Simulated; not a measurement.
**Structure search for SnTe**

These are results of an electronic-structure code, DFT PBE, scalar-relativistic, plane waves, PAW, not measurements. Settings: cutoff 420 eV, Γ-centred meshes spaced at most about 0.3 Å⁻¹, and about 0.25 Å⁻¹ or finer for metals (2π included), Gaussian smearing. No spin polarisation.

Energies over the elements count from the elements' standard structures at the same level, with no fitted energy shifts. The references include grey tin.

All energies are static (0 K, no zero-point motion). Only the structures computed here compete, so a lower one can exist. For metals, differences of a few meV/atom aren't resolved. Weakly bound directions are ill-defined at this level, which has no dispersion term (R-3m, P6_3/mmc at 45.7 Å³/atom, P-3m1), and this can change margins and order among such cells. Spin–orbit coupling, which can matter for Te, is left out. Kohn–Sham gaps at this level usually fall short of measured ones. The missing spin–orbit coupling can work the other way here. The zero gap of P6_3mc, P6_3/mmc at 33.6 Å³/atom, P-6m2, Pm-3m at 29.4 Å³/atom, P4_2/mmc and others may come from the functional, which often closes small gaps. The reference form of Te is held partly by dispersion forces, which this level lacks.

Invented guesses and database cells were relaxed alike, and ends that match in structure were merged. ΔE counts from the first row. Coordination counts Te atoms around Sn (those within 1.25 times the shortest such distance or 1.15 times the sum of covalent radii; a plus sign parts nearer from farther groups; the shortest distance is added where it is long for a bond). The ends were matched against large subsets of the Crystallography Open Database and the Materials Project, so a missing match doesn't prove that a structure is unreported.

```tsv
#	reached from	type and space group	atoms	Å³/atom	coordination	ΔE (meV/atom)	gap on mesh (eV)	in databases	checks
1	a cell as deposited in COD	rock salt, Fm-3m (No. 225)	2	32.9	Sn 6	0	0.05	COD	-
2	ZrBr type (R-3m)	R-3m (No. 166)	4	37.7	Sn 3	41	0.25	no match	-
3	a relaxed cell, shaken at random and relaxed again	P6_3mc (No. 186)	4	35.0	Sn 3+3	44	0.00	no match	no imaginary mode at Γ (other wave vectors untested)
4	6-connected net, two elements spread over the vertices, changed on relaxing	nickel arsenide, P6_3/mmc (No. 194)	4	33.6	Sn 6	52	0.00	no match	-
5	GaSe type (P6_3/mmc)	P6_3/mmc (No. 194)	8	45.7	Sn 3	118	0.93	no match	-
6	SnP type (P-3m1)	P-3m1 (No. 164)	4	46.0	Sn 3	118	0.97	no match	-
7	WC type (P-6m2)	tungsten carbide, P-6m2 (No. 187)	2	32.9	Sn 6	130	0.00	no match	-
8	a Materials Project cell	caesium chloride, Pm-3m (No. 221)	2	29.4	Sn 8 from 3.4 Å	241	0.00	Materials Project	-
9	a Materials Project cell	zinc blende, F-43m (No. 216)	2	47.1	Sn 4	250	0.09	Materials Project	-
10	random cell	P4/mmm (No. 123)	2	31.5	Sn 2	260	0.00	no match	-
11	ordered vacancies on the cation sites of antifluorite	anti-cooperite, P4_2/mmc (No. 131)	4	43.4	Sn 4	262	0.00	no match	-
12	random cell	P6/mmm (No. 191)	2	30.6	Sn 2	358	0.00	no match	-
13	NaTl (B32) type (Fd-3m)	NaTl (B32), Fd-3m (No. 227)	4	28.7	Sn 4+6 from 3.3 Å	429	0.00	no match	-
14	ReN type (Pm-3m)	Pm-3m (No. 221)	6	37.4	Sn 4	481	0.00	no match	-
```

The lowest: Space group Fm-3m (No. 225), cubic, a = 6.410 Å. Around Sn lie 6 Te at 3.20 Å; around Te lie 6 Sn at 3.20 Å. Its energy over the elements is −0.288 eV/atom. It is a structure that the Crystallography Open Database (COD) lists.

```cif
data_structure
_symmetry_space_group_name_H-M 'Fm-3m'
_symmetry_Int_Tables_number 225
_cell_length_a 6.4098
_cell_length_b 6.4098
_cell_length_c 6.4098
_cell_angle_alpha 90.000
_cell_angle_beta 90.000
_cell_angle_gamma 90.000
_cell_volume 263.35
loop_
_atom_site_label
_atom_site_type_symbol
_atom_site_symmetry_multiplicity
_atom_site_Wyckoff_symbol
_atom_site_fract_x
_atom_site_fract_y
_atom_site_fract_z
_atom_site_occupancy
Sn1 Sn 4 a 0.00000 0.00000 0.00000 1
Te1 Te 4 b 0.50000 0.00000 0.00000 1
```

The second: Space group R-3m (No. 166), trigonal, a = 4.338 Å, c = 27.793 Å. Around Sn lie 3 Te at 2.96 Å and 3 Sn at 3.37 Å; around Te lie 3 Sn at 2.96 Å. Counting Te atoms around Sn, the first has Sn 6 and the second has Sn 3. Shaken at random and relaxed again, row 4 falls into row 3, 8 meV/atom lower, so it is a saddle point or a shallow minimum. Cells without such a test can be saddle points. Some structure types and database cells were kept out of the candidates from the start, so a known form may be missing.
